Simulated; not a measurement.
# Si7Ge: short molecular dynamics

This session takes Si7Ge and sets out to run short molecular dynamics at set temperatures.

Computed with an electronic-structure code (DFT PBE, scalar-relativistic, plane waves, PAW, unless a step's input says otherwise).

### 1 The starting structure

Symmetry: P-43m, No. 215, cubic system. Conventional cell: a = 5.465 Å, b = 5.465 Å, c = 5.465 Å, α = 90.00°, β = 90.00°, γ = 90.00°. Around Si (site symmetry 3m) lie 3 Si at 2.36 Å and 1 Ge at 2.39 Å. Si (site symmetry -42m) is surrounded by 4 Si at 2.36 Å. Around Ge (site symmetry -43m) lie 4 Si at 2.39 Å.

Coordinates:

```cif
data_structure
_symmetry_space_group_name_H-M 'P-43m'
_symmetry_Int_Tables_number 215
_cell_length_a 5.4654
_cell_length_b 5.4654
_cell_length_c 5.4654
_cell_angle_alpha 90.000
_cell_angle_beta 90.000
_cell_angle_gamma 90.000
_cell_volume 163.25
loop_
_atom_site_label
_atom_site_type_symbol
_atom_site_symmetry_multiplicity
_atom_site_Wyckoff_symbol
_atom_site_fract_x
_atom_site_fract_y
_atom_site_fract_z
_atom_site_occupancy
Si1 Si 4 e 0.25262 0.25262 0.25262 1
Si2 Si 3 c 0.00000 0.50000 0.50000 1
Ge1 Ge 1 a 0.00000 0.00000 0.00000 1
```

It goes back to an entry of the Materials Project, which need not be the stable form.

The cell is taken as given, not relaxed at this level.

### 2 Reference: the perfect supercell

Contents of input.yaml:

```yaml
crystal:
  lattice:
    - [-5.46539507, 5.46539507, 0.0]
    - [0.0, 5.46539507, -5.46539507]
    - [-5.46539507, 0.0, -5.46539507]
  atoms:
    - { symbol: Si, position: [0.626307605, 0.626307605, 0.121077185] }
    - { symbol: Si, position: [0.126307605, 0.126307605, 0.621077185] }
    - { symbol: Si, position: [0.0, 0.5, 0.0] }
    - { symbol: Si, position: [0.5, 0.0, 0.5] }
    - { symbol: Si, position: [0.5, 0.0, 0.0] }
    - { symbol: Si, position: [0.0, 0.5, 0.5] }
    - { symbol: Si, position: [0.5, 0.5, 0.0] }
    - { symbol: Si, position: [0.0, 0.0, 0.5] }
    - { symbol: Si, position: [0.626307605, 0.626307605, 0.626307605] }
    - { symbol: Si, position: [0.126307605, 0.126307605, 0.126307605] }
    - { symbol: Si, position: [0.626307605, 0.121077185, 0.626307605] }
    - { symbol: Si, position: [0.126307605, 0.621077185, 0.126307605] }
    - { symbol: Si, position: [0.121077185, 0.626307605, 0.626307605] }
    - { symbol: Si, position: [0.621077185, 0.126307605, 0.126307605] }
    - { symbol: Ge, position: [0.5, 0.5, 0.5] }
    - { symbol: Ge, position: [0.0, 0.0, 0.0] }
  symmetry: { detect: false }
basis:
  ecutwfc: 420
kpoints:
  mp_grid: { grid: [2, 2, 2], shift: [0.5, 0.5, 0.5] }
hamiltonian:
  xc: pbe
scf:
  occupations: { method: gaussian, width: 0.1 }
output:
  forces: true
  stress: true
  eigenvalues: true
```

Launch:

```
$ dft run input.yaml --threads 4 --pin off --max-ram 5120MiB --backend cpu --events-out ev --progress --plain --runs-dir out
```

Log, cut to the lines that bear on the results:

```text
Warning: RAYON_NUM_THREADS=4 ignored (pool sized by the plan → 4); use --threads N
[...]
Pseudopotentials: kind: paw
Pseudopotential: Si, paw, valence charge 4, recommended cutoff 420 eV (normal), Si.paw
Pseudopotential: Ge, paw, valence charge 14, recommended cutoff 420 eV (normal), Ge.paw
Functional definition: PBE
[...]
Crystal: 16 atoms, lattice volume = 326.509 Å³
Basis set: ecut = 420 eV, 6375 PW (Γ), exchange–correlation on 108×108×108 points (8 copies of the dense FFT grid, shifted against one another)
Bands: 58, of which v1, the nominal top of the filled ones, is band 42 counted from 1 (41 counted from 0)
Symmetry: 1 space group operations
k-points: 4 of 8 (time reversal used)
[...]
SCF iter   1: F=—  HF=-17491.127916 eV  |F-HF|=—  |Δ(HF+E_count)|=         —  Δρ=2.69e-3  dr2=1.87e-2  ethr=1.77e-3  ⟨swp⟩=8.8  Hψ=1138  notcnv=0
[...]
SCF iter   7: F=-17491.126978 eV  HF=-17491.126978 eV  |F-HF|=7.75e-8  |Δ(HF+E_count)|=   1.43e-7  Δρ=5.95e-6  dr2=8.01e-8  ethr=1.19e-10  ⟨swp⟩=7.5  Hψ=837  notcnv=0
[...]
SCF converged after 7 iterations
Free energy (F): -17491.126978 eV
[...]
E sigma→0 (E₀):  -17491.126978 eV
Fermi energy:    6.747887 eV
[...]
--- Forces (eV/Å), atoms counted from 1 ---
  atom   1  Si     0.00914732     0.03448011     0.00914956
  atom   2  Si     0.00916062     0.03448561     0.00916010
  atom   3  Si     0.02980952    -0.01575133     0.01573602
  atom   4  Si     0.02981927    -0.01574195     0.01575621
  atom   5  Si     0.01573780    -0.01574764     0.02981139
  atom   6  Si     0.01575687    -0.01574162     0.02982144
  atom   7  Si     0.01573906    -0.02981958     0.01573873
  atom   8  Si     0.01575108    -0.02981009     0.01574667
[...]
--- Stress (GPa, compression-positive) ---
        1.714127       1.019034      -1.019047
        1.019034       1.714126       1.019040
       -1.019047       1.019040       1.714125
  P = ⅓ Tr σ = 1.7141 GPa (17.141 kbar)
--- Band table (eV) ---
[...]
```

Wall time 2.4 s (4 threads of an x86-64 CPU, shared host); peak memory 0.7 GiB.

### 3 Dynamics at 450 K

52 steps of 1.5 fs with no thermostat (constant energy), velocities drawn for 450 K, at 1.01 times the reference volume.

input.yaml: that of step 2 with these lines changed.

```diff
@@ -2,5 +2,5 @@
   lattice:
-    - [-5.46539507, 5.46539507, 0.0]
-    - [0.0, 5.46539507, -5.46539507]
-    - [-5.46539507, 0.0, -5.46539507]
+    - [-5.4835526621, 5.4835526621, 0.0]
+    - [0.0, 5.4835526621, -5.4835526621]
+    - [-5.4835526621, 0.0, -5.4835526621]
   atoms:
@@ -22,3 +22,2 @@
     - { symbol: Ge, position: [0.0, 0.0, 0.0] }
-  symmetry: { detect: false }
 basis:
@@ -30,3 +29,5 @@
 scf:
-  occupations: { method: gaussian, width: 0.1 }
+  occupations: { method: fermi_dirac, width: 0.0388 }
+  lower_state_search: "off"
+  convergence: { dr2_threshold: 1.0e-07 }
 output:
@@ -34,2 +35,8 @@
   stress: true
-  eigenvalues: true
+md:
+  timestep: 1.5
+  n_steps: 52
+  ensemble: nve
+  temperature: 450.0
+  initial_velocities: maxwell_boltzmann
+  seed: 60175
```

Launch:

```
$ dft run input.yaml --threads 4 --pin off --max-ram 5120MiB --backend cpu --events-out ev --progress --plain --runs-dir out
```

Log, cut to the lines that bear on the results:

```text
Warning: md: disabling space-group detection — thermal motion breaks the input geometry's symmetry, so no spatial operation reduces the k-mesh or symmetrises the density; time reversal is kept, so that k and −k are solved as one point where they differ and the mesh holds both, and exact [...]
Warning: output.stress: scf.convergence.dr2_threshold = 1e-7 eV (the SCF's general default) is looser than the 1.6e-9 eV advised for a printed stress (1e-10 eV for each atom of the cell: 16). What an SCF threshold leaves in a stress goes as its square root, and in the free energy as the [...]
Warning: RAYON_NUM_THREADS=4 ignored (pool sized by the plan → 4); use --threads N
[...]
Pseudopotentials: kind: paw
Pseudopotential: Si, paw, valence charge 4, recommended cutoff 420 eV (normal), Si.paw
Pseudopotential: Ge, paw, valence charge 14, recommended cutoff 420 eV (normal), Ge.paw
Functional definition: PBE
[...]
Crystal: 16 atoms, lattice volume = 329.774 Å³
Basis set: ecut = 420 eV, 6375 PW (Γ), exchange–correlation on 108×108×108 points (8 copies of the dense FFT grid, shifted against one another)
Bands: 58, of which v1, the nominal top of the filled ones, is band 42 counted from 1 (41 counted from 0)
Symmetry: 1 space group operations
k-points: 4 of 8 (time reversal used)
[...]
SCF iter   1: F=—  HF=-17491.153765 eV  |F-HF|=—  |Δ(HF+E_count)|=         —  Δρ=2.71e-3  dr2=1.92e-2  ethr=1.77e-3  ⟨swp⟩=7.0  Hψ=1110  notcnv=0  defer=6
[...]
md step     0: t =     0.00 fs  T =   450.0 K  F+E_penalty+E_count = -17491.15269284 eV  E_kin = 0.872505 eV  conserved = -17490.28018785 eV  P_inst = 1.1127 GPa  (7 SCF iters)
[...]
md step     4: t =     6.00 fs  T =   370.8 K  F+E_penalty+E_count = -17490.99866033 eV  E_kin = 0.719019 eV  conserved = -17490.27964138 eV  P_inst = 1.1730 GPa  (6 SCF iters)
[...]
md step     8: t =    12.00 fs  T =   205.3 K  F+E_penalty+E_count = -17490.67653602 eV  E_kin = 0.398040 eV  conserved = -17490.27849575 eV  P_inst = 1.2928 GPa  (2 SCF iters)
[...]
md step    12: t =    18.00 fs  T =    91.9 K  F+E_penalty+E_count = -17490.45593805 eV  E_kin = 0.178094 eV  conserved = -17490.27784406 eV  P_inst = 1.3520 GPa  (2 SCF iters)
[...]
md step    14: t =    21.00 fs  T =    84.6 K  F+E_penalty+E_count = -17490.44197297 eV  E_kin = 0.164042 eV  conserved = -17490.27793104 eV  P_inst = 1.3339 GPa  (3 SCF iters)
md step    15: t =    22.50 fs  T =    93.6 K  F+E_penalty+E_count = -17490.45963384 eV  E_kin = 0.181569 eV  conserved = -17490.27806520 eV  P_inst = 1.3131 GPa  (2 SCF iters)
```

### 4 The output, continued: dynamics (nve) at 450 K, volume x 1.01

Output, continued, cut to the lines that bear on the results:

```text
md step    16: t =    24.00 fs  T =   109.8 K  F+E_penalty+E_count = -17490.49118237 eV  E_kin = 0.212941 eV  conserved = -17490.27824139 eV  P_inst = 1.2858 GPa  (3 SCF iters)
[...]
md step    25: t =    37.50 fs  T =   316.9 K  F+E_penalty+E_count = -17490.89395692 eV  E_kin = 0.614363 eV  conserved = -17490.27959396 eV  P_inst = 0.9949 GPa  (2 SCF iters)
[...]
md step    34: t =    51.00 fs  T =   211.7 K  F+E_penalty+E_count = -17490.68921070 eV  E_kin = 0.410430 eV  conserved = -17490.27878065 eV  P_inst = 1.0146 GPa  (2 SCF iters)
[...]
md step    43: t =    64.50 fs  T =   157.4 K  F+E_penalty+E_count = -17490.58383908 eV  E_kin = 0.305160 eV  conserved = -17490.27867925 eV  P_inst = 1.0277 GPa  (2 SCF iters)
[...]
Entropy (-TS):   -0.000003 eV (-0.000 meV/atom)
Fermi energy:    6.696520 eV
[...]
--- Forces (eV/Å), atoms counted from 1 ---
  atom   1  Si    -0.13587403     0.75751665    -0.09807910
  atom   2  Si     0.62069625     0.48094930    -0.50851319
  atom   3  Si    -0.24400864    -0.75563337     0.12732085
  atom   4  Si    -0.07936751     0.23747661     0.51761455
  atom   5  Si     0.49549388    -0.54566726     0.45536765
  atom   6  Si    -0.63112493    -0.52805252     0.11605388
  atom   7  Si    -0.45146368    -0.75889757    -0.02493887
  atom   8  Si     0.89938063    -0.01692382     0.70135995
[...]
--- Stress (GPa, compression-positive) ---
        0.719909       0.732768      -0.176986
        0.732768       0.854216       1.204285
       -0.176986       1.204285       0.761886
  P = ⅓ Tr σ = 0.7787 GPa (7.787 kbar)
--- Band table (eV) ---
[...]
--- MD trajectory: 52 steps, t = 0.0 → 78.0 fs ---
  final state: T = 219.8 K   F+E_penalty+E_count = -17490.70544427 eV   E_kin = 0.426194 eV
  conserved energy: peak-to-peak 2.344e-3 eV (1.465e-4 eV/atom) over 78.0 fs
```

Run time: 76 s. Hardware: 4 threads of an x86-64 CPU, shared host; peak memory 0.74 GiB.

### 5 Along the run

Every 2 steps (energy changes from step 0; pressure with its kinetic part):

```tsv
time (fs)	T (K)	potential (meV/atom)	conserved (meV/atom)	pressure (GPa)
0.0	450	0.0	0.00	1.1
3.0	428	2.6	0.01	1.1
6.0	371	9.6	0.03	1.2
9.0	290	19.4	0.07	1.2
12.0	205	29.8	0.11	1.3
15.0	134	38.4	0.13	1.3
18.0	92	43.5	0.15	1.4
21.0	85	44.4	0.14	1.3
24.0	110	41.3	0.12	1.3
27.0	158	35.5	0.10	1.2
30.0	214	28.6	0.07	1.1
33.0	267	22.2	0.05	1.1
36.0	305	17.6	0.04	1.0
39.0	323	15.5	0.04	1.0
42.0	318	16.1	0.04	1.0
45.0	293	19.1	0.05	1.0
48.0	255	23.8	0.07	1.0
51.0	212	29.0	0.09	1.0
54.0	174	33.6	0.10	1.0
57.0	148	36.7	0.11	1.1
60.0	140	37.7	0.11	1.1
63.0	148	36.7	0.10	1.0
66.0	169	34.2	0.09	1.0
69.0	193	31.2	0.07	1.0
72.0	213	28.8	0.06	1.0
75.0	222	27.6	0.05	0.9
78.0	220	28.0	0.06	0.9
```

Positions and forces at chosen times:

```xyz
16
Lattice="-5.484 5.484 0.000 0.000 5.484 -5.484 -5.484 0.000 -5.484" Properties=species:S:1:pos:R:3:forces:R:3 pbc="T T T" time_fs=52.5 T_K=191
Si   -4.108    6.922   -4.126    0.076   -0.596    0.588
Si   -4.003    1.425   -4.205    0.234   -0.150    0.556
Si   -0.013    2.682   -2.700    0.140    0.534    0.287
Si   -5.454    2.722   -2.812    0.286    0.213   -1.057
Si   -2.783    2.740   -0.028    0.349    0.270   -0.216
Si   -2.613    2.725   -5.609    0.045    0.921    0.739
Si   -2.787    5.436   -2.725    0.230    0.652   -0.628
Si   -2.783   -0.047   -2.669   -0.632    0.187   -1.067
Si   -6.793    6.870   -7.034   -0.573   -0.792    1.046
Si   -1.474    1.324   -1.421    0.931    0.442    0.916
Si   -6.928    4.116   -4.077    0.042   -0.419   -0.085
Si   -1.295    4.154   -4.009   -0.757   -0.976   -0.746
Si   -4.151    4.147   -6.792    0.072   -1.112   -0.119
Si   -4.151    4.058   -1.452   -0.022    0.326    1.007
Ge   -5.520    5.502   -5.416   -0.279    0.415   -0.395
Ge    0.031    0.012    0.051   -0.142    0.085   -0.826
16
Lattice="-5.484 5.484 0.000 0.000 5.484 -5.484 -5.484 0.000 -5.484" Properties=species:S:1:pos:R:3:forces:R:3 pbc="T T T" time_fs=78.0 T_K=220
Si   -4.096    6.849   -4.075   -0.136    0.758   -0.098
Si   -4.012    1.400   -4.173    0.621    0.481   -0.509
Si    0.008    2.769   -2.694   -0.244   -0.756    0.127
Si   -5.431    2.691   -2.873   -0.079    0.237    0.518
Si   -2.821    2.778   -0.044    0.495   -0.546    0.455
Si   -2.561    2.786   -5.577   -0.631   -0.528    0.116
Si   -2.728    5.485   -2.756   -0.451   -0.759   -0.025
Si   -2.887   -0.044   -2.756    0.899   -0.017    0.701
Si   -6.774    6.804   -7.000   -0.357    0.801    0.340
Si   -1.467    1.360   -1.390    0.384   -0.109   -0.010
Si   -6.921    4.053   -4.039   -0.346    0.472   -0.789
Si   -1.323    4.117   -4.093   -0.185   -0.158    0.344
Si   -4.160    4.101   -6.757    0.301   -0.055   -0.331
Si   -4.181    4.075   -1.411    0.412    0.410   -0.335
Ge   -5.546    5.541   -5.449    0.041   -0.713    0.653
Ge    0.063   -0.008    0.076   -0.722    0.480   -1.157
```

Pair distribution functions g(r) over the second half, up to half the cell's height:

```tsv
r (Å)	Si-Si	Ge-Si
2.15	0.0	0.0
2.25	0.6	0.0
2.35	8.5	7.3
2.45	2.2	4.9
2.55	0.1	0.8
2.65	0.0	0.0
2.75	0.0	0.0
2.85	0.0	0.0
2.95	0.0	0.0
3.05	0.0	0.0
```

### 6 Outcome

```
                                                quantity                value
               mean temperature, second half (450 K run)   214 K, spread 58 K
                  mean pressure, second half (450 K run)              1.0 GPa
mean potential energy above the perfect cell (450 K run)          27 meV/atom
       mean square move, first to last frame (450 K run)  Ge 0.01, Si 0.01 Å²
      largest change of the conserved energy (450 K run)        0.15 meV/atom
```

Over the second half of the 450 K run the temperature averages 214 K, with a standard deviation of 58 K; without a thermostat part of the starting kinetic energy has gone into potential energy. The conserved energy moves by 0.15 meV/atom, 0.3 % of the kinetic energy at the starting temperature, which is small. Among the stored frames no atom gets farther than 0.2 Å from its first place (drift of the whole removed), against a shortest distance of 2.37 Å, so within this short run the atoms stay near their sites. The trajectories are far too short for converged averages.
